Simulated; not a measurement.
## Relativity in Li₃Pb

```xyz
4
Lattice="0.0000 3.3435 3.3435 3.3435 0.0000 3.3435 3.3435 3.3435 0.0000" Properties=species:S:1:pos:R:3 pbc="T T T"
Li    3.3435    3.3435    3.3435
Li    1.6718    1.6718    1.6718
Li    5.0152    5.0152    5.0152
Pb    0.0000    0.0000    0.0000
```

Atoms are numbered in the order listed.

The cell is COD entry 1523128, as deposited and not checked against the literature; nothing was relaxed.

One fixed cell is solved with PBE by frozen-core PAW under different relativistic treatments. Pressure is positive in compression.

Settings: a Γ-centred 11×11×11 k mesh, Fermi–Dirac smearing of 0.05 eV, cutoff 420 eV, no spin polarisation.

(1) One of the runs gave P (GPa) = -0.08, lowest level at Γ above −25 eV, from the valence-band top or, without a gap, the Fermi level (eV) = -17.51. Which setting was it?
A. with spin–orbit coupling
B. scalar-relativistic

Answers

(1) A. The full set:
| setting | P (GPa) | lowest level at Γ above −25 eV, from the valence-band top or, without a gap, the Fermi level (eV) |
| --- | --- | --- |
| scalar-relativistic | 0.15 | -16.26 |
| with spin–orbit coupling | -0.08 | -17.51 |

Time and hardware: of two timed runs behind this (inputs of 4 atoms), the shorter took 24 s of wall time and the longer 27 s, on one thread of Arm Neoverse V2 or Intel Xeon 6975P-C (Granite Rapids). The hosts were shared, and the program was a development build.
